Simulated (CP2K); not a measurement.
# CHF3 (SMILES FC(F)F): PM3

Aim: the energy change on altering one bond length of CHF3 at PM3, from 2 runs. 

Program for the calculation: CP2K 2026.2.

1 further run of the same task is left out (it didn't finish).

**Measured values to compare with.**

NIST CCCBDB quotes, for the gas: dipole moment 1.65 D.

The runs below are set against these values where they give the same quantity.

### 1 The system as given

The species is CHF3 (5 atoms), meant as a singlet with charge 0. As SMILES, `FC(F)F`. The coordinates come from a PBE0-D4/def2-TZVP relaxation.

Bond lengths: F1–C2 1.331 Å, C2–F3 1.331 Å, C2–F4 1.331 Å, C2–H5 1.093 Å. Angles: F1–C2–F3 108.5°, F1–C2–F4 108.5°, F3–C2–F4 108.5°, F1–C2–H5 110.4°, F3–C2–H5 110.4°, F4–C2–H5 110.4°.

### 2 The energy at PM3

molecule.xyz reads:

```xyz
5

F     -0.668650    -0.329700     1.079190
C      0.019500     0.056360     0.006820
F      1.047350    -0.773770    -0.157470
F     -0.772570    -0.035090    -1.059420
H      0.374370     1.082210     0.130870
```

job.inp reads:

```
&GLOBAL
  PROJECT job
  RUN_TYPE ENERGY
  PRINT_LEVEL MEDIUM
&END GLOBAL

&FORCE_EVAL
  METHOD QS
  &DFT
    &QS
      METHOD PM3
      EPS_DEFAULT 1.0E-10
      &SE
        &COULOMB
          CUTOFF [angstrom] 50
          RC_RANGE [angstrom] 0
        &END COULOMB
        &EXCHANGE
          CUTOFF [angstrom] 50
          RC_RANGE [angstrom] 0
        &END EXCHANGE
      &END SE
    &END QS
    &POISSON
      PERIODIC NONE
      POISSON_SOLVER ANALYTIC
    &END POISSON
    &SCF
      SCF_GUESS ATOMIC
      EPS_SCF 1.0E-06
      MAX_SCF 100
      ADDED_MOS 8
      &DIAGONALIZATION
        ALGORITHM STANDARD
      &END DIAGONALIZATION
      &MIXING
        METHOD DIRECT_P_MIXING
        ALPHA 0.4
      &END MIXING
    &END SCF
    &PRINT
      &MOMENTS
        PERIODIC F
        REFERENCE COM
        MAX_MOMENT 1
      &END MOMENTS
      &MO ON
        ENERGIES T
        OCCUPATION_NUMBERS T
        NDIGITS 6
        &EACH
          QS_SCF 0
        &END EACH
        ADD_LAST NUMERIC
      &END MO
      &HIRSHFELD OFF
      &END HIRSHFELD
    &END PRINT
  &END DFT
  &SUBSYS
    &CELL
      ABC 11.8 11.9 12.1
      PERIODIC NONE
    &END CELL
    &TOPOLOGY
      COORD_FILE_NAME molecule.xyz
      COORD_FILE_FORMAT XYZ
      &CENTER_COORDINATES
      &END CENTER_COORDINATES
    &END TOPOLOGY
  &END SUBSYS
&END FORCE_EVAL
```

On the command line:

```console
$ OMP_NUM_THREADS=1 cp2k.psmp job.inp > job.out
```

Standard output:

```text
CP2K| version string:                                       CP2K version 2026.2
[...]
 GLOBAL| Method name                                                        CP2K
[...]
 GLOBAL| Run type                                                         ENERGY
[...]
 *** WARNING in qs_environment.F:2210 :: More added MOs requested than     ***
 *** available. The full set of unoccupied MOs will be used. Use           ***
 *** 'ADDED_MOS -1' to always use all available MOs and to get rid of this ***
[...]
                             - Atoms:                                          5
[...]
                             - Spherical basis functions:                     17
[...]
 Number of electrons:                                                         26
[...]
     1 P_Mix/Diag. 0.40E+00    0.0     0.75650697       -50.0482355428 -5.00E+01
[...]
    16 DIIS/Diag.  0.21E-06    0.0     0.00000052       -53.5047742328 -6.20E-12
  *** SCF run converged in    16 steps ***
  Core-core repulsion energy [eV]:                           1668.88444983119575
  Core Hamiltonian energy [eV]:                             -2508.80304464539267
  Two-electron integral energy [eV]:                        -1232.04070998477505
  Electronic energy [eV]:                                   -3124.82339963778031
  Total energy [eV]:                                        -1455.93894980658479
  Atomic reference energy [eV]:                              1448.98203615895386
  Heat of formation [kcal/mol]:                              -160.43025264444321
[...]
 SE_DIPOLE| Moment [Debye]         -0.50231689      -1.45199959      -0.17564331
 SE_DIPOLE| Derivative [a.u.]       0.00000000       0.00000000       0.00000000
 ENERGY| Total FORCE_EVAL ( QS ) energy [hartree]            -53.504774232780946
[...]
```

Run time: 0.22 s. Hardware: 1 thread of Arm Neoverse V2, shared host.

### 3 The distorted shape, same level

molecule.xyz reads:

```xyz
5

F     -1.094483    -1.560688     0.930334
C     -0.406333    -1.174628    -0.142036
F      0.621517    -2.004758    -0.306326
F     -1.198403    -1.266078    -1.208276
H      0.374370     1.082210     0.130870
```

job.inp reads:

```
&GLOBAL
   PROJECT_NAME job
   RUN_TYPE ENERGY
   PRINT_LEVEL MEDIUM
&END

&FORCE_EVAL
   METHOD Quickstep
   &DFT
      CHARGE 0
      MULTIPLICITY 1
      &QS
         METHOD PM3
         EPS_DEFAULT 1.0E-10
         &SE
            &COULOMB
               CUTOFF [angstrom] 50
               RC_RANGE [angstrom] 0
            &END
            &EXCHANGE
               CUTOFF [angstrom] 50
               RC_RANGE [angstrom] 0
            &END
         &END
      &END
      &POISSON
         PERIODIC NONE
         POISSON_SOLVER ANALYTIC
      &END
      &SCF
         SCF_GUESS ATOMIC
         EPS_SCF 1.0E-06
         MAX_SCF 100
         ADDED_MOS 8
         &DIAGONALIZATION
            ALGORITHM STANDARD
         &END
         &MIXING
            METHOD DIRECT_P_MIXING
            ALPHA 0.4
         &END
      &END
      &PRINT
         &MOMENTS
            PERIODIC F
            REFERENCE COM
            MAX_MOMENT 1
         &END
         &MO ON
            ENERGIES T
            OCCUPATION_NUMBERS T
            NDIGITS 6
            &EACH
               QS_SCF 0
            &END
            ADD_LAST NUMERIC
         &END
         &HIRSHFELD OFF
         &END
      &END
   &END
   &SUBSYS
      &CELL
         ABC [angstrom] 11.8 13.1 12.1
         PERIODIC NONE
      &END
      &TOPOLOGY
         COORD_FILE_NAME molecule.xyz
         COORD_FILE_FORMAT XYZ
         &CENTER_COORDINATES
         &END
      &END
   &END
&END
```

On the command line:

```console
$ OMP_NUM_THREADS=1 cp2k.psmp job.inp > job.out
```

Standard output:

```text
CP2K| version string:                                       CP2K version 2026.2
[...]
 GLOBAL| Method name                                                        CP2K
[...]
 GLOBAL| Run type                                                         ENERGY
[...]
 *** WARNING in qs_environment.F:2210 :: More added MOs requested than     ***
 *** available. The full set of unoccupied MOs will be used. Use           ***
 *** 'ADDED_MOS -1' to always use all available MOs and to get rid of this ***
[...]
                             - Atoms:                                          5
[...]
                             - Spherical basis functions:                     17
[...]
 Number of electrons:                                                         26
[...]
     1 P_Mix/Diag. 0.40E+00    0.0     0.75497150       -50.1950681888 -5.02E+01
[...]
    15 DIIS/Diag.  0.43E-06    0.0     0.00000065       -53.3131200380 -2.05E-10
  *** SCF run converged in    15 steps ***
  Core-core repulsion energy [eV]:                           1609.78958809450046
  Core Hamiltonian energy [eV]:                             -2501.01100796289620
  Two-electron integral energy [eV]:                        -1119.00470815448193
  Electronic energy [eV]:                                   -3060.51336204013705
  Total energy [eV]:                                        -1450.72377394563682
  Atomic reference energy [eV]:                              1448.98203615895386
  Heat of formation [kcal/mol]:                               -40.16543072272804
[...]
 SE_DIPOLE| Moment [Debye]         -0.66307149      -1.91673201      -0.23183074
 SE_DIPOLE| Derivative [a.u.]       0.00000000       0.00000000       0.00000000
 ENERGY| Total FORCE_EVAL ( QS ) energy [hartree]            -53.313120038035116
[...]
```

Run time: 0.22 s. Hardware: 1 thread of Arm Neoverse V2, shared host.

### 4 Results

At PM3:

| quantity | value |
| --- | --- |
| first shape: total energy | -53.50477 Eh |
| first shape: dipole moment | 1.55 D |
| first shape: HOMO energy | -14.07 eV |
| first shape: LUMO energy | 1.17 eV |
| first shape: HOMO–LUMO gap | 15.24 eV |
| first shape: heat of formation | -160.4 kcal/mol |
| distorted shape: total energy | -53.31312 Eh |
| distorted shape: dipole moment | 2.04 D |
| distorted shape: HOMO energy | -10.42 eV |
| distorted shape: LUMO energy | -2.90 eV |
| distorted shape: HOMO–LUMO gap | 7.52 eV |
| distorted shape: heat of formation | -40.2 kcal/mol |
| energy change with the C2–H5 bond stretched from 1.093 to 2.404 Å | 5.215 eV |

In words: One bond (distorted shape) is far stretched, which a spin-restricted single reference describes badly. With the C2–H5 bond stretched from 1.093 to 2.404 Å the energy rises by 5.22 eV (503 kJ/mol). The first shape isn't relaxed at this level, so the change isn't measured from a minimum. A restricted reference can't describe the breaking bond well at this length. Experiment gives 1.65 D for the dipole moment (NIST CCCBDB), so the computed value is 0.10 D (6 %) too low.
